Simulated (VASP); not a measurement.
# Li (Im-3m) in VASP: a series of runs

Runs on Li. Level: PBE. Tasks: single point, relaxation of cell and atoms.

Program: VASP 6.6.1. These are calculated values, not measurements. Logs are shortened: lines on timing, memory, paths and dates and some standing lists are left out, and cuts for length are marked.

### 1 The cell of the first run

The structure is cubic, space group Im-3m (No. 229). The conventional cell has a = 3.441 Å, b = 3.441 Å, c = 3.441 Å, α = 90.00°, β = 90.00°, γ = 90.00°. Around Li (site symmetry m-3m) lie 8 Li at 2.98 Å.

### 2 Single point, PBE (Cs -> Li on all its sites, cell and atoms relaxed)

INCAR reads:

```
SYSTEM = Li
  ALGO = Normal
  EDIFF = 1E-6
  ENCUT = 520
  GGA = PE
  ISIF = 2
  ISMEAR = 0
  LASPH = .True.
  LCHARG = .True.
  LELF = .True.
  LREAL = .False.
  LVHAR = .True.
  LWAVE = .False.
  NBANDS = 8
  NELM = 100
  PREC = Accurate
  SIGMA = 0.1
```

KPOINTS reads:

```
k-points
0
Gamma
  16 16 16
  0 0 0
```

POSCAR reads:

```
Li
1.0
   -1.7204958892      1.7204958892      1.7204958892
    1.7204958892     -1.7204958892      1.7204958892
    1.7204958892      1.7204958892     -1.7204958892
Li
1
Direct
    0.0000000000      0.0000000000      0.0000000000
```

Potentials or basis: VASP PAW PBE potentials, release 64 (Li_sv).

The run is started by

```bash
> cat potpaw_PBE.64/Li_sv/POTCAR > POTCAR
> mpirun -np 1 vasp_std > vasp.out
```

OUTCAR:

```text
SYSTEM = Li
   EDIFF = 1E-6
   ENCUT = 520
   GGA = PE
   ISIF = 2
   ISMEAR = 0
   LASPH = .True.
   LREAL = .False.
   NELM = 100
   PREC = Accurate

 ion  position               nearest neighbor table
   1  0.000  0.000  0.000-

  LATTYP: Found a body centered cubic cell.
 ALAT       =     3.4409917784

  Lattice vectors:

 A1 = (  -1.7204958892,   1.7204958892,   1.7204958892)
 A2 = (   1.7204958892,  -1.7204958892,   1.7204958892)
 A3 = (   1.7204958892,   1.7204958892,  -1.7204958892)

Analysis of symmetry for initial positions (statically):
=====================================================================
 Subroutine PRICEL returns:
 Original cell was already a primitive cell.

 Routine SETGRP: Setting up the symmetry group for a
 body centered cubic supercell.

 Subroutine GETGRP returns: Found 48 space group operations
 (whereof 48 operations were pure point group operations)
 out of a pool of 48 trial point group operations.

The static configuration has the point symmetry O_h .

Analysis of symmetry for dynamics (positions and initial velocities):
=====================================================================
 Subroutine PRICEL returns:
 Original cell was already a primitive cell.

 Routine SETGRP: Setting up the symmetry group for a
 body centered cubic supercell.

 Subroutine GETGRP returns: Found 48 space group operations
 (whereof 48 operations were pure point group operations)
 out of a pool of 48 trial point group operations.

The dynamic configuration has the point symmetry O_h .

 Subroutine INISYM returns: Found 48 space group operations
 (whereof 48 operations are pure point group operations),
 and found     1 'primitive' translations

----------------------------------------------------------------------------------------

                                     Primitive cell

  volume of cell :      20.3714

  direct lattice vectors                    reciprocal lattice vectors
    -1.720495889  1.720495889  1.720495889     0.000000000  0.290613888  0.290613888
     1.720495889 -1.720495889  1.720495889     0.290613888  0.000000000  0.290613888
     1.720495889  1.720495889 -1.720495889     0.290613888  0.290613888  0.000000000

  length of vectors
     2.979986294  2.979986294  2.979986294     0.410990102  0.410990102  0.410990102

  position of ions in fractional coordinates (direct lattice)
     0.000000000  0.000000000  0.000000000

  ion indices of the primitive-cell ions
   primitive index   ion index
                 1           1

----------------------------------------------------------------------------------------

 KPOINTS: k-points

Automatic generation of k-mesh.
 Grid dimensions read from file:
 generate k-points for:   16   16   16

 Generating k-lattice:

  Cartesian coordinates                     Fractional coordinates (reciprocal lattice)
     0.000000000  0.018163368  0.018163368     0.062500000  0.000000000  0.000000000
     0.018163368  0.000000000  0.018163368     0.000000000  0.062500000  0.000000000
     0.018163368  0.018163368  0.000000000     0.000000000  0.000000000  0.062500000

  Length of vectors
     0.025686881  0.025686881  0.025686881

  Shift w.r.t. Gamma in fractional coordinates (k-lattice)
     0.000000000  0.000000000  0.000000000

 Subroutine IBZKPT returns following result:
 ===========================================

 Found    145 irreducible k-points:

 Following reciprocal coordinates:
            Coordinates               Weight
  0.000000  0.000000  0.000000      1.000000
  0.062500  0.000000  0.000000     12.000000
  0.125000  0.000000  0.000000     12.000000
  0.187500  0.000000  0.000000     12.000000
  0.250000  0.000000  0.000000     12.000000
  0.312500  0.000000  0.000000     12.000000
[... 16 lines left out ...]
  0.187500  0.187500  0.000000     24.000000
  0.250000  0.187500  0.000000     48.000000
 [... further k-points ...]
   k-points           NKPTS =    145   k-points in BZ     NKDIM =    145   number of bands    NBANDS=      8
   number of dos      NEDOS =    301   number of ions     NIONS =      1
   total plane-waves  NPLWV =  13824
   dimension x,y,z NGX =    24 NGY =   24 NGZ =   24
   dimension x,y,z NGXF=    48 NGYF=   48 NGZF=   48
   ions per type =               1
   NGX,Y,Z   is equivalent  to a cutoff of  13.39, 13.39, 13.39 a.u.
   NGXF,Y,Z  is equivalent  to a cutoff of  26.78, 26.78, 26.78 a.u.
 SYSTEM =  Li
   PREC   = accura    normal or accurate (medium, high low for compatibility)
   ISTART =      0    job   : 0-new  1-cont  2-samecut
   ICHARG =      2    charge: 1-file 2-atom 10-const
   ISPIN  =      1    spin polarized calculation?
   LNONCOLLINEAR =      F non collinear calculations
   LSORBIT =      F    spin-orbit coupling
   LASPH  =      T    aspherical Exc in radial PAW
   ENCUT  =  520.0 eV  38.22 Ry    6.18 a.u.   5.54  5.54  5.54*2*pi/ulx,y,z
   NELM   =    100;   NELMIN=  2; NELMDL= -5     # of ELM steps
   EDIFF  = 0.1E-05   stopping-criterion for ELM
   LREAL  =      F    real-space projection
   EDIFFG = 0.1E-04   stopping-criterion for IOM
   NSW    =      0    number of steps for IOM
   IBRION =     -1    ionic relax: 0-MD 1-quasi-New 2-CG
   NFREE  =      0    steps in history (QN), initial steepest desc. (CG)
   ISIF   =      2    stress and relaxation
   ISYM   =      2    0-nonsym 1-usesym 2-fastsym
   POTIM  = 0.5000    time-step for ionic-motion
   TEBEG  =    0.0;   TEEND  =   0.0 temperature during run
   PSTRESS=    0.0 pullay stress
   NELECT =       3.0000    total number of electrons
   NUPDOWN=      -1.0000    fix difference up-down
   EMIN   =  10.00;   EMAX   =-10.00  energy-range for DOS
   EFERMI =   0.00;   METHOD = LEGACY
   ISMEAR =     0;   SIGMA  =   0.10  broadening in eV -4-tet -1-fermi 0-gaus
   EFERMI_NEDOS =   21; number of points for ismear=-14 and -15
   IALGO  =     38    algorithm
   IMIX   =      4    mixing-type and parameters
     AMIX     =   0.40;   BMIX     =  1.00
     AMIX_MAG =   1.60;   BMIX_MAG =  1.00
  volume/ion in A,a.u.               =      20.37       137.47
  Fermi-wavevector in a.u.,A,eV,Ry     =   0.864520  1.633706 10.168919  0.747394
  Thomas-Fermi vector in A             =   1.982629
   LORBIT       =      0    0 simple, 1 ext, 2 COOP (PROOUT), +10 PAW based schemes
   GGA     = PE    functional components
   LHFCALC =     F    Hartree Fock is set to
   AEXX    =    0.0000 exact exchange contribution
   IVDW    =     0    specifies the selected vdW correction
   LEPSILON=     F    determine dielectric tensor
   LRPA    =     F    only Hartree local field effects (RPA)
 non-spin polarized calculation
 Gauss-broadening in eV      SIGMA  =   0.10
  energy-cutoff  :      520.00
  volume of cell :       20.37
 maximum number of plane-waves:       564
 NGX is ok and might be reduce to    24
   NGX = 11   NGY = 11   NGZ = 11

 number of electron       2.9999999 magnetization

 Free energy of the ion-electron system (eV)
  ---------------------------------------------------
  ext. energy  EPLUGINS =         0.00000000
  ---------------------------------------------------
  free energy    TOTEN  =        -1.90600906 eV

  energy without entropy =       -1.90312469  energy(sigma->0) =       -1.90456687

 E-fermi :   0.6039     XC(G=0):  -7.0320

 val. band max:        0.5817261800   @ k =   0.2500   0.2500   0.0000
 cond. band min:       0.6163034050   @ k =   0.3125   0.1875   0.0000
 fundamental gap:      0.0345772251
 Fermi energy:         0.6038991576

 k-point     1 :       0.0000    0.0000    0.0000
  band No.  band energies     occupation
      1     -45.9260      2.00000
      2      -2.9425      2.00000
      3      15.1641      0.00000
      4      15.1641      0.00000
      5      15.1642      0.00000
      6      19.9253      0.00000
      7      19.9253      0.00000
      8      19.9253      0.00000

 k-point     2 :       0.0625    0.0000    0.0000
  band No.  band energies     occupation
      1     -45.9253      2.00000
      2      -2.8687      2.00000
      3      14.6635      0.00000
      4      14.7886      0.00000
      5      15.0349      0.00000
      6      18.7667      0.00000
      7      18.9582      0.00000
      8      20.1617      0.00000

 k-point     3 :       0.1250    0.0000    0.0000
  band No.  band energies     occupation
      1     -45.9232      2.00000
      2      -2.6472      2.00000
      3      13.2042      0.00000
      4      13.9880      0.00000
      5      14.6686      0.00000
      6      17.7298      0.00000
      7      17.7444      0.00000
      8      19.7656      0.00000

 k-point     4 :       0.1875    0.0000    0.0000
  band No.  band energies     occupation
      1     -45.9201      2.00000
      2      -2.2780      2.00000
      3      11.2626      0.00000
      4      13.1327      0.00000
      5      14.1489      0.00000
      6      16.6595      0.00000
      7      17.3515      0.00000
      8      19.8147      0.00000

 k-point     5 :       0.2500    0.0000    0.0000
  band No.  band energies     occupation
      1     -45.9165      2.00000
      2      -1.7625      2.00000
      3       9.2763      0.00000
      4      12.3699      0.00000
      5      13.5956      0.00000
      6      15.7767      0.00000
      7      17.2612      0.00000
      8      20.2197      0.00000
[... 177 lines left out ...]
 k-point    22 :       0.4375    0.1250   -0.0000
  band No.  band energies     occupation
      1     -45.9062      2.00000
      2       1.1502      0.00000
      3       3.8875      0.00000
      4       9.4210      0.00000
      5      11.4247      0.00000
      6      16.5934      0.00000
      7      18.3884      0.00000
      8      23.1250      0.00000

 k-point    23 :       0.1875    0.1875    0.0000
  band No.  band energies     occupation
      1     -45.9120      2.00000
      2      -0.9463      2.00000
      3       8.0889      0.00000
      4       9.5170      0.00000
      5      12.1552      0.00000
      6      17.4301      0.00000
      7      18.0696      0.00000
      8      21.1466      0.00000

 k-point    24 :       0.2500    0.1875    0.0000
  band No.  band energies     occupation
      1     -45.9091      2.00000
      2      -0.2160      2.00000
      3       6.5848      0.00000
      4       8.7806      0.00000
      5      11.7462      0.00000
      6      17.5902      0.00000
      7      18.4013      0.00000
      8      21.8514      0.00000

 [... further k-points ...]
[... 5 lines left out ...]
  --------------------------------------------------------------------------------------
  -------------------------------------------------------------------------------------
  Total       -0.0181733     -0.0181733     -0.0181733      0.0000000      0.0000000     -0.0000000
  in kB       -1.4292997     -1.4292997     -1.4292997      0.0000000      0.0000000     -0.0000000
  external PRESSURE =      -1.4292997 kB  Pullay stress =       0.0000000 kB

 VOLUME and BASIS-vectors are now :
 -----------------------------------------------------------------------------
  energy-cutoff  :      520.00
  volume of cell :       20.37
      direct lattice vectors                 reciprocal lattice vectors
    -1.720495889  1.720495889  1.720495889     0.000000000  0.290613888  0.290613888
     1.720495889 -1.720495889  1.720495889     0.290613888  0.000000000  0.290613888
     1.720495889  1.720495889 -1.720495889     0.290613888  0.290613888  0.000000000

 POSITION                                       TOTAL-FORCE (eV/Angst)
 -----------------------------------------------------------------------------------
      0.00000      0.00000      0.00000        -0.000000      0.000000     -0.000000
 -----------------------------------------------------------------------------------
    total drift:                               -0.000000      0.000000      0.000000

  FREE ENERGIE OF THE ION-ELECTRON SYSTEM (eV)
  ---------------------------------------------------
  free  energy   TOTEN  =        -1.9060090571 eV

  energy  without entropy=       -1.9031246908  energy(sigma->0) =       -1.90456687
```

Wall time 5.2 s (1 thread of Intel Xeon 6975P-C (Granite Rapids), shared host); peak memory 0.14 GiB.

What came out:

```yaml
Free_energy: -1.9060 eV
Band_gap_on_the_k_mesh: none (metal or under the smearing width)
```

Caveat: the cutoff is under 1.25 times the usual one of these potentials, so pressure, stress and relaxed cells hold a basis-set (Pulay) error.

### 3 Relaxation of cell and atoms, PBE (Cs -> Li on all its sites, in the parent's cell)

INCAR reads:

```
ALGO = Fast ; EDIFF = 1E-7
EDIFFG = -0.01 ; ENCUT = 600
GGA = PE ; IBRION = 2
ISIF = 3 ; ISMEAR = 0
LASPH = T ; LCHARG = F
LREAL = F ; LWAVE = F
NELM = 100 ; NSW = 80
PREC = Accurate ; SIGMA = 0.1
```

KPOINTS reads:

```
k-points
0
Gamma
  16 16 16
```

POSCAR reads:

```
Li
1.0
   -1.9604510765      1.9604510765      1.9604510765
    1.9604510765     -1.9604510765      1.9604510765
    1.9604510765      1.9604510765     -1.9604510765
Li
1
Direct
    0.0000000000      0.0000000000      0.0000000000
```

Potentials or basis: VASP PAW PBE potentials, release 64 (Li_sv).

The run is started by

```bash
> cat potpaw_PBE.64/Li_sv/POTCAR > POTCAR
> mpirun -np 1 vasp_std > vasp.out
```

Run time: 63 s. Hardware: 1 thread of Intel Xeon 6975P-C (Granite Rapids), shared host; peak memory 0.16 GiB.

The run converged. Its results:

```
Free energy                            : -1.9146 eV
Relaxed volume                         : 20.17 Å³/atom
Relaxed cell                           : a = 2.970 Å, b = 2.970 Å, c = 2.970 Å, α = 109.47°, β = 109.47°, γ = 109.47°
Space group after relaxing (to 0.05 Å) : Im-3m (No. 229)
Energy gained by relaxing              : 123.5 meV/atom
Ionic steps                            : 5
Pressure after relaxing                : 0.0 GPa
Band gap on the k mesh                 : none (metal or under the smearing width)
```

Step by step:
```tsv
step	energy change (eV)	largest force (eV/Å)	pressure (GPa)	volume (Å³)
1	0.0000	0.0000	-2.92	30.14
2	-0.0412	0.0000	-2.71	27.80
3	-0.1196	0.0000	-0.88	21.53
4	-0.1230	0.0000	0.37	19.66
5	-0.1235	0.0000	-0.01	20.17
```

Final structure:
```xyz
1
Lattice="-1.7147 1.7147 1.7147 1.7147 -1.7147 1.7147 1.7147 1.7147 -1.7147" Properties=species:S:1:pos:R:3 pbc="T T T"
Li    0.0000    0.0000    0.0000
```

Levels at points of the mesh, in eV from the Fermi level:
```csv
k point,band 1,band 2,band 3,band 4,band 5
"(0.00, 0.00, 0.00)",-46.50,-3.57,14.67,14.67,14.67
"(0.50, 0.00, 0.00)",-46.48,0.25,3.27,10.41,11.89
"(0.50, 0.50, 0.50)",-46.47,5.55,5.55,5.55,7.81
```

Caveat: the cutoff is under 1.25 times the usual one of these potentials, so pressure, stress and relaxed cells hold a basis-set (Pulay) error; the volume moved by over 15 % at a fixed basis, so the end points are rough.
